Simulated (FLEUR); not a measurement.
## GaAs: equation of state with RPBE

GaAs:

```
As Ga
1.0
     3.99359    0.00000    0.00000
    -1.99680    3.45855    0.00000
     0.00000    0.00000    6.58611
As Ga
2 2
Direct
  0.66667 0.33333 0.87402
  0.33333 0.66667 0.37402
  0.66667 0.33333 0.49998
  0.33333 0.66667 0.99998
```

Measurements of this composition are mostly on another form, of space group No. 216.

```json
{"Program": "FLEUR MaX-R8.1 (later development tree)", "Task": "equation of state", "Functional": "RPBE", "Potentials or basis": "all-electron", "Basis": "FLAPW", "Kmax": "4.71 1/bohr", "k mesh": "8 × 8 × 4", "Occupations": "fermi-dirac, width 0.05 eV", "Spin": "no spin polarisation", "Gmax": "14.6 1/bohr", "Muffin-tin radii": "As 2.08, Ga 2.08 bohr", "lmax": "As 9, Ga 9", "Local orbitals a species": "As 6, Ga 6"}
```

```
Equilibrium volume                        : 24.40 Å³/atom (rough: see the caveat)
Bulk modulus at fixed shape and positions : 56 GPa (rough)
```

Energy against volume, from the lowest point:
```tsv
volume (Å³/atom)	energy (meV/atom)
21.377	83.30
21.832	57.65
22.742	21.92
23.652	3.66
24.106	0.00
```

Caveat: the minimum lies near or beyond the end of the volumes run; the cell was scaled at fixed shape and fractional positions, which overstates the stiffness of a crystal with free parameters, most of all of layers and chains.
